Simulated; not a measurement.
**NaAlSi, a database entry at a rescaled volume**

```xyz
6
Lattice="4.1722 0.0000 0.0000 0.0000 4.1722 0.0000 0.0000 0.0000 7.4454" Properties=species:S:1:pos:R:3 pbc="T T T"
Al    3.1292    1.0431    0.0000
Al    1.0431    3.1292    0.0000
Si    1.0431    1.0431    1.6603
Si    3.1292    3.1292    5.7851
Na    1.0431    1.0431    4.6310
Na    3.1292    3.1292    2.8144
```

Method: PBE, no spin polarisation; PAW, plane waves to 420 eV, 8×8×5 Γ-centred mesh, fermi-dirac occupations (width 0.0176 eV), atoms fixed.

Problem. What does the stress say?

Solution. The pressure is -2.6 GPa (compression positive), so with the atoms held at these fractions the cell would first shrink; the forces are large, so a full relaxation may end otherwise. The principal stresses -3.7, -2.0, -2.0 GPa differ, so its shape would change too.

Problem. Is there a gap?

Solution. It is a metal, with about 0.65 states/eV a cell as the mean within 0.25 eV of the Fermi level, mostly Si p (63 %) and Al s (16 %).

Problem. Where is the largest force?

Solution. The largest is on Si3 (and as large on other atoms): 1.09 eV/Å, components (0.00, 0.00, -1.09). It makes 51° with the line to a nearest neighbour, Al1 at 2.67 Å.

Problem. What is the formation energy?

Solution. -0.07 eV an atom against the elements' usual phases (free molecules for gases, crystals otherwise, with no correction for O₂ or N₂), so it is bound against them; other compounds may still compete. Relaxing would lower it.

Problem. Which element gives electrons and which takes them?

Solution. Bader charges in e: Na +0.79, Al +1.29, Si -2.08. In the mean Al gives up most and Si takes most.

Origin: a database entry at a rescaled volume.

Timing: the run behind this (6 atoms in its input) took 61 s of wall time on one thread (processor not recorded). The program was a development build.
